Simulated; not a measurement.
# Two runs on YZn

The geometry is COD entry 1539459, unchecked; take it as a test cell. The listed cell was then made from it by scaling, straining or moving an atom.

First run: DFT, PBE, all-electron LAPW, scalar-relativistic.

Command: `dft run input.yaml --threads 1 --pin off --max-ram 2048MiB --backend cpu --events-out ev --progress --plain --runs-dir out` The run took about 29 s on 1 thread of a shared machine.

```yaml
crystal:
  lattice:
    - [3.5240379453, 0.0, 0.0]
    - [0.0, 3.5240379453, 0.0]
    - [0.0, 0.0, 3.5240379453]
  atoms:
    - { symbol: "Y", position: [0.0, 0.0, 0.0] }
    - { symbol: Zn, position: [0.5, 0.5, 0.5] }
kpoints:
  mp_grid: { grid: [9, 9, 9] }
scf:
  occupations: { method: fermi_dirac, width: 0.05 }
hamiltonian:
  xc: pbe
  pseudopotentials: { kind: all_electron, lapw: { basis_error: 0.001 } }
output:
  forces: true
  stress: true
relax:
  f_tol: 0.005
  max_steps: 80
  cell: {}
```

Result: converged; relaxed volume 22.901 Å³/atom; 29 SCF iterations in all.

Spin polarisation is left out, and whether a magnetic state lies lower isn't shown here.

The input is then changed:

```diff
@@ -11,4 +11,5 @@
 scf:
   occupations: { method: fermi_dirac, width: 0.05 }
+  convergence: { dr2_threshold: 1.0e-06 }
 hamiltonian:
   xc: pbe
@@ -18,6 +19,9 @@
   stress: true
 relax:
-  f_tol: 0.005
+  f_tol: 0.1
   max_steps: 80
   cell: {}
+  max_displacement: 0.1
+basis:
+  xc_grid: 1
```

(1) What does the second run give?

Answers

(1) It converged; energy at zero smearing 0.0 meV/atom from the first run; relaxed volume 22.899 Å³/atom; 26 SCF iterations in all.
